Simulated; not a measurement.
LaGe2Pd2: the effect of target pressure

The system is LaGe2Pd2.

```
La Pd Ge
1.0
    -2.19478    2.19478    5.05204
     2.19478   -2.19478    5.05204
     2.19478    2.19478   -5.05204
La Pd Ge
1 2 2
Direct
  0.00000 0.00000 0.00000
  0.75000 0.25000 0.50000
  0.25000 0.75000 0.50000
  0.37587 0.37587 0.00000
  0.62413 0.62413 0.00000
```

The cell is a database's computed one.

Alike in all runs:

- Program: an electronic-structure code
- Task: relaxation of cell and atoms
- Functional: r2SCAN
- Potentials or basis: built-in PAW
- Cutoff: 500 eV (not typed: the program's choice for these potentials)
- k mesh: 9 × 9 × 9
- Occupations: fermi-dirac, width 0.05 eV
- Spin: no spin polarisation

Each run relaxes the cell or the atoms first.

Q: One run gave: relaxed volume 19.47 Å³/atom. Which target pressure did it use?
A. 30 GPa
B. 0 GPa
C. 10 GPa
D. 2 GPa
E. 5 GPa

A: B.

| target pressure | relaxed volume (Å³/atom) |
| --- | --- |
| 0 GPa | 19.47 |
| 2 GPa | 19.15 |
| 5 GPa | 18.71 |
| 10 GPa | 18.09 |
| 20 GPa | 17.10 |
| 30 GPa | 16.35 |

Caveats: the magnetic or orbital state may not be the lowest; the plane-wave basis is chosen anew once the cell has moved, so the energies of steps on either side of that aren't comparable; the PAW data sets come from PBE, with cores solved anew for the run's functional, which leaves a small shift of forces and pressure; the volume moved by over 15 % (some runs).

Timing: 6 timed runs behind this (r2SCAN cell relaxation; inputs of 5 atoms) needed 64 s to 2.9 min of wall time each (median 1.9 min), on 2 threads of Arm Neoverse V2. Launch command: `dft run input.yaml --threads 2 --pin off --max-ram 5632MiB --backend cpu --events-out ev --progress --plain --runs-dir out`. The hosts were shared, and the program was a development build.
